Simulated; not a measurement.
The cell comes from COD entry 9009004, which wasn't checked; take it as a given geometry. The listed cell was then made from it by scaling, straining or moving an atom.

BaF₂: DFT, LDA, all-electron PAW with datasets made for the crystal, scalar-relativistic. What sets it apart from a plain run of this crystal: equal xy, yz and zx engineering shear strains of -2 %.

Command: `dft run input.yaml --threads 1 --pin off --max-ram 4096MiB --backend cpu --events-out ev --progress --plain --runs-dir out` The run took 13 s on 1 thread of Arm Neoverse V2, with other jobs on the host, peak memory 0.6 GiB.

```yaml
crystal:
  lattice:
    - [-0.062001, 3.0690495, 3.0690495]
    - [3.0690495, -0.062001, 3.0690495]
    - [3.0690495, 3.0690495, -0.062001]
  atoms:
    - { symbol: Ba, position: [0.0, 0.0, 0.0] }
    - { symbol: F, position: [0.25, 0.25, 0.25] }
    - { symbol: F, position: [0.75, 0.75, 0.75] }
kpoints:
  mp_grid: { grid: [8, 8, 8] }
scf:
  occupations: { method: fermi_dirac, width: 0.01 }
hamiltonian:
  xc: lda
  pseudopotentials: { kind: all_electron, datasets: crystal }
output:
  forces: true
  stress: true
  eigenvalues: true
  efg: { contact_densities: true }
```

Output (standing set-up lines are left out):

```
hamiltonian.pseudopotentials.datasets: crystal makes datasets for this crystal and solves the spheres of its atoms anew in each pass: cutoff 380.0 eV, the density's 1520.0 eV; for an error of 0.50 meV an atom under PBE, 1.5 meV for the cell; an energy difference from a run of another recipe may be off by several times the error for the cell, under r2SCAN by more, where some 0.1 meV an atom stays at smaller errors; F in spheres of 1.254 Å, 7 of its electrons in bands; Ba in spheres of 1.376 Å, 10 of its electrons in bands
Pseudopotential: Ba, paw, valence charge 10, recommended cutoff 380 eV (normal), Koelling and Harmon's equation, gaussian nucleus
Pseudopotential: F, paw, valence charge 7, recommended cutoff 380 eV (normal), Koelling and Harmon's equation, gaussian nucleus
Crystal: 3 atoms, lattice volume = 59.567 Å³
Basis set: ecut = 380 eV, 971 PW (Γ)
Symmetry: 12 space group operations
Space group: R-3m (ITA 166), of the structure as read, at distance tolerance 3.9e-5 Å
k-points: 65 of 512
PAW one-centre angular grid: F, 110 points (default); XC on its mesh's 2005 points in the sphere
iter 1 solved again at ethr=1.88e-2 eV; its pass at ethr=1.00e-1 eV (dr2=4.51e0 eV) is discarded
SCF iter   1: F=—  HF=-226618.660318 eV  |F-HF|=—  |Δ(HF+E_count)|=         —  Δρ=7.85e-2  dr2=4.56e0  ethr=1.88e-2  ⟨swp⟩=2.5  Hψ=6045  notcnv=0
preconditioner: auto → none  [insulator: Δε(μ)=8.475 eV  Ē_g=17.822 eV  σ=0.010 eV  W_gap=1.00  n_scr=14 (ndim 8)  ℏωp=23.6 eV  f_vac=0.000  D(μ)=0.00/eV (n_scr^D=0)  ε∞_Penn≈2.7]
SCF iter   2: F=—  HF=-226617.700914 eV  |F-HF|=—  |Δ(HF+E_count)|=   9.59e-1  Δρ=5.02e-2  dr2=1.04e0  ethr=1.88e-2  ⟨swp⟩=4.4  Hψ=3165  notcnv=0  defer=9
SCF iter   3: F=—  HF=-226617.161582 eV  |F-HF|=—  |Δ(HF+E_count)|=   5.39e-1  Δρ=1.04e-2  dr2=1.13e-1  ethr=4.31e-3  ⟨swp⟩=4.1  Hψ=2974  notcnv=0
iter 4 solved again at ethr=4.59e-6 eV; its pass at ethr=4.71e-4 eV (dr2=1.10e-3 eV) is discarded
SCF iter   4: F=—  HF=-226617.150301 eV  |F-HF|=—  |Δ(HF+E_count)|=   1.13e-2  Δρ=1.66e-3  dr2=1.39e-3  ethr=4.59e-6  ⟨swp⟩=5.2  Hψ=7731  notcnv=0  defer=23
eigensolver tolerance schedule calibrated: the retry pair's looser diagonalisation under-reported the residual by θ = 0.21 (0.10/decade); ethr = c·dr2/N_el runs at the constant in force after the calibration composes with the one it found (an armed cap, an earlier calibration), c = 9.2e-2
SCF iter   5: F=—  HF=-226617.149679 eV  |F-HF|=—  |Δ(HF+E_count)|=   6.22e-4  Δρ=3.42e-4  dr2=5.25e-5  ethr=4.59e-6  ⟨swp⟩=3.6  Hψ=2661  notcnv=0  defer=18
SCF iter   6: F=—  HF=-226617.149679 eV  |F-HF|=—  |Δ(HF+E_count)|=   4.90e-7  Δρ=3.74e-5  dr2=9.19e-7  ethr=2.02e-7  ⟨swp⟩=4.1  Hψ=3067  notcnv=0  defer=5
SCF iter   7: F=-226617.149683 eV  HF=-226617.149683 eV  |F-HF|=1.89e-9  |Δ(HF+E_count)|=   3.98e-6  Δρ=9.34e-6  dr2=1.92e-8  ethr=3.54e-9  ⟨swp⟩=4.2  Hψ=2712  notcnv=0  defer=2
SCF 1 converged in 7 iterations: F = -226617.149684 eV  dr2 = 1.92e-8
  Residual-converged pass: ⟨swp⟩=5.2  Hψ=4119  notcnv=0  max |occ|·‖R‖ = 6.2e-6 eV (tolerance 6.5e-6 eV)  dr2=1.91e-8  dr2_onsite=6.35e-8  max |Δocc| = 0.0e0
  greatest PAW one-centre occupation: 0.987 electrons in one spin orbital (limit 2), on the F atom at site 2 (counted from 0), in its partial waves of l = 0
SCF converged after 7 iterations
Free energy (F): -226617.149684 eV
Harris-Foulkes:  -226617.149684 eV  (|F-HF|=1.89e-9)
Internal energy: -226617.149684 eV  (E = F + TS)
E sigma→0 (E₀):  -226617.149684 eV
Past the cutoff: the bands carry plane waves up to 1.75 times it, of which those up to 1.5 times it add -0.000069 eV an atom, each by itself; the spheres take 0.000198 eV an atom off the energy for waves past 1.75 times it
By the cutoff:   a pressure is off by up to 0.006 GPa (1.2 times the spheres' own share and the shells' term, over an atom's volume, and 0.004 GPa: a bound that held against runs at twice the plane waves)
Past the cutoffs: a stress includes 0.0020 GPa for waves and charges beyond them, in addition to the slope of what the spheres take
In the spheres:  the bands' charges fall short by 4.8e-7 e at most (sound up to 1e-3)
Fermi energy:    7.906481 eV
--- Per-component energies (eV) ---
  The terms above E_closure are by the made datasets' own strengths, without shells solved beside the bands.
--- Forces (eV/Å), atoms counted from 1 ---
  atom   1  Ba    -0.00000000    -0.00000000    -0.00000000
  atom   2  F      0.03965345     0.03965345     0.03965345
  atom   3  F     -0.03965345    -0.03965345    -0.03965345
  max |Σ_I F_I| component: 6.94e-18 eV/Å
--- Stress (GPa, compression-positive) ---
       -4.459943       0.631892       0.631892
        0.631892      -4.459943       0.631892
        0.631892       0.631892      -4.459943
  P = ⅓ Tr σ = -4.4599 GPa (-44.599 kbar)
--- PAW observables at the nuclei: V_zz in 10²¹ V/m², potentials from the cell's mean, atoms counted from 1 ---
  atom   1  Ba V_zz =    -2.936951   η = 0.0000   by run symmetry: allowed
            electrostatic potential = -9617.630979 V   contact ρ = 2057074.382390 e/Å³
  atom   2  F  V_zz =    -0.220035   η = 0.0000   by run symmetry: allowed
            electrostatic potential = -736.863128 V   contact ρ = 3085.946298 e/Å³
  atom   3  F  V_zz =    -0.220035   η = 0.0000   by run symmetry: allowed
            electrostatic potential = -736.863128 V   contact ρ = 3085.946298 e/Å³
--- Band table (eV; the first three rows and the last of 65) ---
  k-point 0: bands = ["-18.2161", "-13.8554", "-13.8129", "-3.0187", "-3.0113", "-3.0113", "3.1347", "3.1347", "3.1423", "4.5494", "4.5494", "4.5884", "11.1140", "13.8522"]
  k-point 1: bands = ["-18.1876", "-13.8744", "-13.8461", "-3.0455", "-3.0423", "-3.0346", "3.2005", "3.2065", "3.2997", "4.4433", "4.5265", "4.5691", "11.4697", "13.8119"]
  k-point 2: bands = ["-18.1166", "-13.9623", "-13.8866", "-3.1165", "-3.1010", "-3.0892", "3.3542", "3.3553", "3.6967", "4.2210", "4.4784", "4.5401", "12.2907", "13.7476"]
  k-point 64: bands = ["-17.9772", "-14.1198", "-13.9654", "-3.2193", "-3.2073", "-3.2073", "3.5681", "3.5681", "3.9682", "4.3798", "4.4897", "4.4897", "13.7207", "13.8019"]
```
